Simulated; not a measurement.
**BN: stress in a strained cell**

Aim: deform BN (equal xx and yy strain of +3 %) and compute stress, forces and field gradients with LAPW, PAW and all-electron datasets made for the crystal.

Program: an electronic-structure code. Level of theory: DFT PBEsol, scalar-relativistic. These are calculated values, not measurements.

### 1 The system as given

Symmetry: P6_3/mmc, No. 194, hexagonal system. The conventional cell has a = 2.504 Å, b = 2.504 Å, c = 6.661 Å, α = 90.00°, β = 90.00°, γ = 120.00°. B (site symmetry -6m2) is surrounded by 3 N at 1.45 Å. Around N (site symmetry -6m2) lie 3 B at 1.45 Å.

Structure file:

```
CELL_PARAMETERS angstrom
2.50399 0.00000 0.00000
-1.25200 2.16852 0.00000
0.00000 0.00000 6.66120
ATOMIC_POSITIONS crystal
B 0.33333 0.66667 0.25000
B 0.66667 0.33333 0.75000
N 0.33333 0.66667 0.75000
N 0.66667 0.33333 0.25000
```

Atoms are numbered in the order of the input: B1, B2, N3, N4.

### 2 After the deformation

Space group P6_3/mmc before, P6_3/mmc after.

### 3 LAPW, all electrons

File input.yaml:

```yaml
crystal:
  lattice:
    - [2.5791114554, 0.0, 0.0]
    - [-1.2895557278, 2.2335760396, 0.0]
    - [0.0, 0.0, 6.6612]
  atoms:
    - { symbol: B, position: [0.3333333333, 0.6666666667, 0.25] }
    - { symbol: B, position: [0.6666666667, 0.3333333333, 0.75] }
    - { symbol: "N", position: [0.3333333333, 0.6666666667, 0.75] }
    - { symbol: "N", position: [0.6666666667, 0.3333333333, 0.25] }
kpoints:
  mp_grid: { grid: [11, 11, 4] }
  band_path:
    path:
      - [0.0, 0.0, 0.0]
      - [0.5, 0.0, 0.0]
      - [0.3333333333, 0.3333333333, 0.0]
      - [0.0, 0.0, 0.0]
      - [0.0, 0.0, 0.5]
      - [0.5, 0.0, 0.5]
      - [0.3333333333, 0.3333333333, 0.5]
      - [0.0, 0.0, 0.5]
      - [0.5, 0.0, 0.5]
    npoints: 5
scf:
  occupations: { method: fermi_dirac, width: 0.02 }
hamiltonian:
  xc: pbesol
  pseudopotentials: { kind: all_electron, lapw: { basis_error: 0.001 } }
output:
  forces: true
  stress: true
  eigenvalues: true
```

Started as:

```console
$ dft run input.yaml --threads 1 --pin off --max-ram 6144MiB --backend cpu --events-out ev --progress --plain --runs-dir out
```

### 4 PAW with frozen cores

File input.yaml:

```yaml
crystal:
  lattice:
    - [2.5791114554, 0.0, 0.0]
    - [-1.2895557278, 2.2335760396, 0.0]
    - [0.0, 0.0, 6.6612]
  atoms:
    - { symbol: B, position: [0.3333333333, 0.6666666667, 0.25] }
    - { symbol: B, position: [0.6666666667, 0.3333333333, 0.75] }
    - { symbol: "N", position: [0.3333333333, 0.6666666667, 0.75] }
    - { symbol: "N", position: [0.6666666667, 0.3333333333, 0.25] }
kpoints:
  mp_grid: { grid: [11, 11, 4] }
scf:
  occupations: { method: fermi_dirac, width: 0.02 }
hamiltonian:
  xc: pbesol
  pseudopotentials: { kind: paw }
output:
  forces: true
  stress: true
  eigenvalues: true
  efg: { contact_densities: true }
```

### 5 Datasets made for this crystal

Edit input.yaml of step 4 so:

```diff
@@ -16,3 +16,3 @@
   xc: pbesol
-  pseudopotentials: { kind: paw }
+  pseudopotentials: { kind: all_electron, datasets: crystal }
 output:
```

(Steps that only read results are left out.)

Q: Predict the outcome of this session. Wanted: pressure; largest shear or deviatoric stress.

The runs gave:

| quantity | value |
| --- | --- |
| pressure | LAPW -18.32, PAW -18.31, crystal datasets -18.33 GPa |
| largest shear or deviatoric stress (LAPW) | 18.99 GPa |

The largest part of the stress beyond the pressure is 18.99 GPa in size, in the zz component; the atoms are carried along and not relaxed. No run of the undeformed cell stands beside it, so the pressure holds what the given cell had before the change. PAW: stress within 0.02 GPa of LAPW. Crystal datasets: stress within 0.01 GPa of LAPW.

**Sources of the measured values.**

Q: Is the gap direct or indirect, and at what energy does it appear?

A: In bulk crystals it is indirect. Photoluminescence at 8 K from crystals grown at high pressure and temperature shows phonon-assisted lines at 5.76, 5.79, 5.86 and 5.89 eV, which the authors take as proof of an indirect gap [3]. Reflectance of a bulk crystal at 10 K has a maximum at 6.1 eV, assigned to direct excitons [6]. A film laid down on sapphire by pulsed laser deposition absorbs most strongly near 214 nm at room temperature, and a Tauc plot was read as a direct gap of about 5.95 eV [8]. That reading is doubtful as a band gap, since the Tauc construction assumes band-to-band absorption without excitonic effects and the edge here is strongly excitonic. An exciton lies below the quasiparticle gap of its own kind, direct or indirect, by its binding energy, some tenths of an eV, and the phonon-assisted lines lie lower still by the energy of the emitted phonon.

Q: How wide are the valence bands?

A: Angle-resolved photoemission at 25 K, on a bulk-like flake exfoliated onto Nb-doped TiO₂, gives 6.8 eV for the π band and 19.4 eV for the π and σ bands together [5].

Q: What are the zone-centre phonon frequencies?

A: The high-frequency in-plane E₂g Raman mode lies at 1366.6 ± 0.2 cm⁻¹ as a mean over six bulk crystals [1], and at 1365.46 ± 0.04 cm⁻¹ in a floating-zone crystal of natural isotopic composition at 295 K [2]. The difference of 1.1 cm⁻¹ exceeds both stated errors and may come from spectrometer calibration. The interlayer shear mode of the same floating-zone crystal is at 51.78 ± 0.09 cm⁻¹ [2]. The infrared-active in-plane E₁u TO mode, fitted to room-temperature reflectance of three epitaxial films on sapphire between 8 and 60 nm thick, falls between 1367.15 and 1368.66 cm⁻¹ [7]; strain may contribute to this spread.

Q: How strongly do the layers bind?

A: Force microscopy on small mesas in ambient air at room temperature gives a cohesion energy of 0.326 ± 0.026 J/m² when the layers are pulled apart and 0.372 ± 0.015 J/m² when they are sheared [4]. The authors suggest that a little friction raises the shear result [4]. The first value is therefore the better one to set beside a calculated interlayer binding energy.

Q: What does pressure do?

A: Earlier work quoted in [3] found that the absorption edge moves down by 36 ± 1 meV/GPa up to 2.3 GPa. Other earlier measurements, also quoted there, show the high- and low-frequency E₂g modes rising by about 4 and 5 cm⁻¹/GPa between 0 and 11 GPa, and place the change to wurtzite BN near 13 GPa [3]. That pressure probably marks a kinetic onset on compression, so it is not a test of the enthalpy crossing between the two phases.

Sources

[1] "Raman Signature and Phonon Dispersion of Atomically Thin Boron Nitride" (2020, arXiv:2008.01656)
[2] "Growth of hexagonal BN crystals by traveling-solvent floating zone" (2024, arXiv:2412.17195)
[3] "Spontaneous emission of color centers at 4eV in hexagonal boron nitride under hydrostatic pressure" (2019, arXiv:1905.07985)
[4] "Direct measurements of interfacial adhesion in 2D materials and van der Waals heterostructures in ambient air" (2020, doi:10.1038/s41467-020-19411-7)
[5] "Electronic Structure of Exfoliated and Epitaxial Hexagonal Boron Nitride" (2018, arXiv:1807.11252)
[6] "Direct band-gap crossover in epitaxial monolayer boron nitride" (2019, doi:10.1038/s41467-019-10610-5)
[7] "Temperature induced giant shift of phonon energy in epitaxial boron nitride layers" (2022, arXiv:2204.12905)
[8] "Unidirectional domain growth of hexagonal boron nitride thin films" (2022, arXiv:2208.09469)

Cost: 3 timed runs behind this (inputs of 4 atoms) took 2.8 to 24 s of wall time each, on one thread of Intel Xeon Platinum 8488C (Sapphire Rapids). The hosts were shared, so the times are rough. The program was a development build.
